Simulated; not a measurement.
Calculated electric field gradients for ZrO₂

The cell is a computed structure from the Materials Project (it need not be an observed phase), taken as it stands.

Space group Pbca (No. 61); a = 5.0981, b = 10.0931, c = 5.2714 Å.

| site | Wyckoff | site symmetry | x | y | z |
| --- | --- | --- | --- | --- | --- |
| Zr | 8c | 1 | 0.7531 | 0.3845 | 0.9659 |
| O9 | 8c | 1 | 0.6278 | 0.2899 | 0.6253 |
| O17 | 8c | 1 | 0.9975 | 0.4776 | 0.2612 |

One atom of each set is listed.

The numbers come from a DFT calculation (r2SCAN, plane waves and PAW (field gradients read without the response of the frozen cores, which leaves them typically 4 to 6 % off), scalar-relativistic, 500 eV cutoff, Γ-centred 5×3×4 k-points, Fermi–Dirac smearing 0.02 eV).

C_Q = eQV_zz/h, which is 24.18 MHz for Q = 1 b and V_zz = 10²¹ V/m²; η = (V_xx − V_yy)/V_zz. ν_Q = 3|C_Q|/[2I(2I − 1)].

⁹¹Zr: I = 5/2, Q = -176.0 mb; O-17: I = 5/2, Q = -25.58 mb. Q values from Pyykkö, Mol. Phys. 116, 1328 (2018).

Problem. Give the quadrupolar parameters of the distinct sites.

Solution. 

```json
{"site": "Zr", "atoms": "8", "first shell": "7 O at 2.05–2.23 Å", "C_Q (MHz)": "-21.4", "η": "0.14", "ν_Q (MHz)": "3.20"}
{"site": "O9", "atoms": "8", "first shell": "3 Zr at 2.05–2.19 Å", "C_Q (MHz)": "1.67", "η": "0.57", "ν_Q (MHz)": "0.250"}
{"site": "O17", "atoms": "8", "first shell": "4 Zr at 2.16–2.23 Å", "C_Q (MHz)": "0.876", "η": "0.83", "ν_Q (MHz)": "0.131"}
```

Without spin–orbit coupling (the program notes it for Zr) the gradients can shift by some per cent, and by up to a factor of two, as the program warns.

The run behind this (24 atoms in its input) took 58 s (wall time) on one thread of Intel Xeon 6975P-C (Granite Rapids), with a peak memory of 1.3 GiB. Launch command: `dft run input.yaml --threads 1 --pin off --max-ram 3072MiB --backend cpu --events-out ev --progress --plain --runs-dir out`. The host was shared, so the time is rough. The program was a development build.
